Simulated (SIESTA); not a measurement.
Crystal: Fe2O3 (Hematite).

```
Fe O
1.0
     2.51900    1.45435    4.59067
    -2.51900    1.45435    4.59067
     0.00000   -2.90869    4.59067
Fe O
4 6
Direct
  0.35530 0.35530 0.35530
  0.14470 0.14470 0.14470
  0.64470 0.64470 0.64470
  0.85530 0.85530 0.85530
  0.55590 0.25000 0.94410
  0.25000 0.94410 0.55590
  0.94410 0.55590 0.25000
  0.44410 0.75000 0.05590
  0.75000 0.05590 0.44410
  0.05590 0.44410 0.75000
```

Base run:

```yaml
Program: SIESTA 5.4.2
Functional: PBE
Potentials_or_basis: SG15 1.2 (PBE files) or PseudoDojo by element
Basis: DZP (energy shift 0.003 Ry; two zetas on semicore shells)
Grid_cutoff: 800 Ry
Energy_shift: 0.003 Ry
k_mesh: 5 × 5 × 5
Occupations: fermi-dirac, width 0.05 eV
Spin: collinear spin, ferromagnetic start
Starting_moments: "[3.0, 3.0, 3.0, 3.0, 0.0, 0.0, 0.0, 0.0, 0.0, 0.0] μB"
```

Its results: band gap on the k mesh none (metal or under the smearing width); pressure 2.4 GPa; net moment 15.23 μB per cell; site moments Fe +3.45; O +0.24 μB; largest force 0.609 eV/Å.

Task: The run is repeated on the same cell with these changes: functional from PBE to LDA; potentials or basis from SG15 1.2 (PBE files) or PseudoDojo by element to PseudoDojo 0.4 standard (LDA files). What comes out?

Result: Band gap on the k mesh none (metal or under the smearing width); pressure -21.4 GPa; net moment 12.24 μB per cell; site moments Fe +2.88; O +0.12 μB; largest force 0.977 eV/Å.

Caveats: the basis of atomic orbitals isn't converged, which shifts pressures, moduli and gaps; semilocal functionals often make such compounds metallic where correlation or magnetic order opens a gap, which also shifts bond lengths; only a ferromagnetic start was run, and an antiferromagnetic order may lie lower in energy; short orbitals over semicore shells can move pressures by several GPa (some runs); so large a pressure means that the cell lies far from this level's equilibrium, or that cutoff or potentials fall short (some runs).

Wall time of the runs with 10 atoms in the input: PBE band structure, 3.9 min on one thread of Intel Xeon 6975P-C (Granite Rapids); LDA band structure, 4.9 min on one thread of Arm Neoverse V2. The times give a sense of scale, and aren't a controlled comparison. The hosts were shared, so the times are rough.
